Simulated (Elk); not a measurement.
Files that Elk wrote for Br, in atomic units. All numbers below come from Elk 11.2.3 with local patches, DFT, PBE, all-electron APW+lo, Dirac cores, scalar-relativistic bands.

```
CELL_PARAMETERS angstrom
-1.42349 1.42349 3.57752
1.42349 -1.42349 3.57752
1.42349 1.42349 -3.57752
ATOMIC_POSITIONS crystal
Br 0.00000 0.00000 0.00000
```

Structure from Materials Project entry mp-1010048 (possibly hypothetical), not relaxed further.

Numerical set-up: a Γ-centred 16×16×16 k mesh, Fermi–Dirac smearing of 0.0272 eV, R·Kmax = 8 on the mean sphere radius, lmax = 10, no spin polarisation; no run of a second program bears this one out, and levels, gaps and moments can depend on Elk's basis and start.

EVALCORE.OUT

```
Species :    1 (Br), atom :    1
 n =  1, l =  0, k =  1 :   -488.9790373    
 n =  2, l =  0, k =  1 :   -63.37231669    
 n =  2, l =  1, k =  1 :   -57.03814075    
 n =  2, l =  1, k =  2 :   -55.29233209    
 n =  3, l =  0, k =  1 :   -8.455051409    
 n =  3, l =  1, k =  1 :   -6.252758912    
 n =  3, l =  1, k =  2 :   -6.001584792
```

LINENGY.OUT

```
Species : 1 (Br), atom : 1
 APW functions :
  l = 0, energy derivative = 0 :   0.1500000000    
  l = 1, energy derivative = 0 :   0.1500000000    
  l = 2, energy derivative = 0 :   0.1500000000    
  l = 3, energy derivative = 0 :   0.1500000000    
  l = 4, energy derivative = 0 :   0.1500000000    
  l = 5, energy derivative = 0 :   0.1500000000    
  l = 6, energy derivative = 0 :   0.1500000000    
  l = 7, energy derivative = 0 :   0.1500000000    
  l = 8, energy derivative = 0 :   0.1500000000    
  l = 9, energy derivative = 0 :   0.1500000000    
  l = 10, energy derivative = 0 :   0.1500000000    
 local-orbital functions :
  l.o. = 1, l = 0, energy derivative = 0 :   0.1500000000    
  l.o. = 1, l = 0, energy derivative = 1 :   0.1500000000    
  l.o. = 2, l = 1, energy derivative = 0 :   0.1500000000    
  l.o. = 2, l = 1, energy derivative = 1 :   0.1500000000    
  l.o. = 3, l = 2, energy derivative = 0 :   0.1500000000    
  l.o. = 3, l = 2, energy derivative = 1 :   0.1500000000    
  l.o. = 4, l = 2, energy derivative = 0 :   0.1500000000    
  l.o. = 4, l = 2, energy derivative = 0 :   -2.160033052    
  l.o. = 5, l = 0, energy derivative = 0 :   0.1500000000    
  l.o. = 5, l = 0, energy derivative = 0 :  -0.3664674794    
  l.o. = 6, l = 2, energy derivative = 0 :   0.1500000000    
  l.o. = 6, l = 2, energy derivative = 1 :   0.1500000000    
  l.o. = 6, l = 2, energy derivative = 2 :   0.1500000000
```

EFG.OUT

```
(electric field gradient tensor is in Cartesian coordinates)
Species :    1 (Br), atom :    1
 EFG tensor :
  -3.013790140      0.2213159263E-15 -0.5797702544E-15
  0.2213159263E-15  -3.013790140      0.3862811973E-17
 -0.5797702544E-15  0.3862811973E-17   6.027580279    
 trace :   0.4618527782E-13
 eigenvalues :
  -3.013790140      -3.013790140       6.027580279
```

Convert the first atom's largest eigenvalue in EFG.OUT to Vzz in SI units.

Elk prints second derivatives of an electron's potential energy, so Vzz = −(6.0276) × 9.7174×10²¹ V/m² = -58.57×10²¹ V/m².

The reference level, the Fermi level, lies at 0.08475 Ha. How far below it, in eV, is the 1s level of the first atom?

13308.1 eV.

Run time: the Elk run behind this took 95 s on one thread (processor not recorded).
